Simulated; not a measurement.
## Rb2S: computed properties

All numbers below come from an electronic-structure code, DFT PBE, scalar-relativistic, plane waves, PAW.

Plane waves to 420 eV, a k mesh through Γ of 6×6×6 on the computed 3-atom cell and Gaussian smearing (0.02 eV); no spin polarisation.

The structure is relaxed at this level of theory with its symmetry kept. Whether it is the stable form of this composition wasn't checked.

Symmetry: Fm-3m, No. 225, cubic system. The conventional cell has a = 7.832 Å, b = 7.832 Å, c = 7.832 Å, α = 90.00°, β = 90.00°, γ = 90.00°. Rb (site symmetry -43m) is surrounded by 4 S at 3.39 Å. S (site symmetry m-3m) is surrounded by 8 Rb at 3.39 Å.

- Volume per atom: 40.04 Å³
- Formation energy from the elements' standard states (uncorrected): -1.017 eV/atom
- Kohn–Sham band gap: 1.96 eV, indirect from X to Γ
- Löwdin character of the top 1 eV of the valence band: S 3p 89 %
- Löwdin character of the lowest 1 eV of the conduction band: Rb 5s 70 %, S 3s 13 %, S 3p 10 %
- Electron masses at the edge by Cartesian direction of the standard setting (m_e; degenerate bands sorted by energy; no spin-orbit coupling): x: 0.34; y: 0.34; z: 0.34
- Hole masses at the edge by Cartesian direction of the standard setting (m_e; degenerate bands sorted by energy; no spin-orbit coupling): x: 3.1, 3.1; y: over 30, 1.4; z: over 30, 1.4
- Bulk modulus: 15.7 GPa
- Its pressure derivative: 4.4
- Electronic dielectric constant xx, yy, zz of the standard setting (independent particles): 3.6, 3.6, 3.6
- Bader charges (e): Rb (2 in the cell) 0.75, S (1 in the cell) -1.50

Cost: 12 runs of about 1.3 core-minutes in all, on Intel Xeon Platinum 8488C (Sapphire Rapids) (shared hosts).